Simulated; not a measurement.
## ⁸⁷Sr NMR of the central transition in Sr₂SiS₄

Cell: a Materials Project structure (computed, not necessarily an observed phase), atoms as given.

Space group P2_1/m (No. 11); a = 6.6087, b = 6.6595, c = 8.2623 Å, β = 108.22°.

| site | Wyckoff | site symmetry | x | y | z |
| --- | --- | --- | --- | --- | --- |
| Sr1 | 2e | m | 0.2837 | 0.7500 | 0.9518 |
| Sr3 | 2e | m | 0.2248 | 0.7500 | 0.4293 |
| Si | 2e | m | 0.7213 | 0.7500 | 0.7968 |
| S7 | 2e | m | 0.8865 | 0.7500 | 0.0616 |
| S9 | 2e | m | 0.9169 | 0.7500 | 0.6357 |
| S11 | 4f | 1 | 0.5104 | 0.5020 | 0.7372 |

One atom of each set is listed.

All values are calculated (DFT, r2SCAN, plane waves and PAW, scalar-relativistic, 500 eV cutoff, Γ-centred 5×4×4 k-points, Fermi–Dirac smearing 0.02 eV), not measured.

⁸⁷Sr has I = 9/2 and Q = 305.0 mb (Pyykkö 2018); at 28.2 T its Larmor frequency is ν₀ = 52.2 MHz. Only the quadrupole interaction is simulated: positions count from each site's isotropic chemical shift, and shift anisotropy, dipolar and J coupling are left out.

Simulated pattern of one Sr site (static powder, Gaussian broadening 8 kHz):

```csv
offset (kHz),height
-157.6,0
-151.3,1
-145.1,12
-138.8,32
-132.5,37
-126.3,39
-120.0,40
-113.7,41
-107.4,42
-101.2,44
-94.9,46
-88.6,48
-82.4,50
-76.1,53
-69.8,56
-63.6,59
-57.3,64
-51.0,71
-44.8,83
-38.5,98
-32.2,89
-26.0,78
-19.7,73
-13.4,71
-7.2,70
-0.9,70
5.4,68
11.6,63
17.9,68
24.2,88
30.5,100
36.7,62
43.0,44
49.3,40
55.5,37
61.8,35
68.1,29
74.3,11
80.6,1
86.9,0
```

**Question.** Which |C_Q| and η does the pattern imply?

**Answer.** The pattern spans 216 kHz before broadening and its centre of gravity is at -30.3 kHz, which fixes P_Q; the places of the horns and steps fix η. That gives P_Q = 33.7 MHz, |C_Q| = 32.0 MHz and η = 0.58, the values that the calculation gives site Sr1 (9 S at 2.96–3.80 Å; also 4 Si at 3.51–3.93 Å, 2 Sr at 4.08–4.21 Å). The other sites have |C_Q| = 17.4 MHz. The sign of C_Q can't be read from the pattern.

Without spin–orbit coupling (the program notes it for Sr) the gradients can shift by some per cent, and by up to a factor of two, as the program warns.

Time and hardware: the run behind this (14 atoms in its input) took 2.2 min of wall time on one thread of Arm Neoverse V2. Command: `dft run input.yaml --threads 1 --pin off --max-ram 2560MiB --backend cpu --events-out ev --progress --plain --runs-dir out`. The host was shared, so the time is rough. The program was a development build.
